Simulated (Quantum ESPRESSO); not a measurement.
ZnO (zincite):

```
Zn O
1.0
     3.24931    0.00000    0.00000
    -1.62465    2.81398    0.00000
     0.00000    0.00000    5.20571
Zn O
2 2
Direct
  0.66667 0.33333 0.00000
  0.33333 0.66667 0.50000
  0.33333 0.66667 0.87901
  0.66667 0.33333 0.37901
```

Base run:

* Program: Quantum ESPRESSO 7.5
* Functional: PBE
* Potentials or basis: SSSP 1.3 efficiency PBE
* Cutoff: 748 eV
* Density cutoff: 5987 eV
* k mesh: 9 × 9 × 5
* Occupations: fermi-dirac, width 0.05 eV
* Spin: no spin polarisation

Its results: band gap on the k mesh 0.80 eV, direct; largest force 0.072 eV/Å.

Q: The run is repeated on the same cell with these changes: potentials or basis from SSSP 1.3 efficiency PBE to PseudoDojo 0.4.1 SR PBE standard; cutoff from 748 eV to 1143 eV; density cutoff from 5987 eV to 4572 eV. What comes out?

A: Band gap on the k mesh 0.87 eV, direct; largest force 0.073 eV/Å.

Caveats: an odd mesh through Γ misses points on the zone boundary, where band edges often lie (some runs).

Not every run made on this cell is shown here.

Wall times with 4 atoms in the input: PBE single point, 46 s; PBE band structure, 2.6 min. They ran on one thread of Arm Neoverse V1. Each time covers all that its run computed. The hosts were shared with other jobs, which can slow a run.
